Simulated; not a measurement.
# Migration of C in SiC

Computed with DFT PBE, scalar-relativistic, plane waves, PAW. (420 eV cutoff, 2×2×2 k-mesh, shifted by half a step, Gaussian smearing of 0.02 eV, no spin polarisation)

Host crystal, relaxed:

```
Si C
1.0
     0.00000    2.18986    2.18986
     2.18986    0.00000    2.18986
     2.18986    2.18986    0.00000
Si C
1 1
Direct
  0.25000 0.25000 0.25000
  0.00000 0.00000 0.00000
```

In a supercell of 32 host sites, interstitial C hops to an equivalent place, moving 1.01 Å between the relaxed ends. Climbing-image nudged elastic band at fixed cell with images 0 (start) to 6 (end), the path measured over all atoms, converged to 0.05 eV/Å; the order of the saddle wasn't checked, and the small cell leaves errors of about a tenth of an eV.

Supercell rows in host cell vectors: 1 1 1; 1 -3 1; 1 1 -3. C was set at (0.500, 0.500, 0.500) of the host cell.

At the relaxed start C has 1 C at 1.37 Å, 1 Si at 1.72 Å.

How high is the barrier, and where does the atom pass?

0.42 eV at image 3, where C has 1 C at 1.33 Å.

A run of the PBE path search behind this (33 atoms in its input) took 3.6 min (wall time) on 4 threads of Intel Xeon Platinum 8488C (Sapphire Rapids), with a peak memory of 1.4 GiB. The machine was shared with other jobs. The program was a development build.
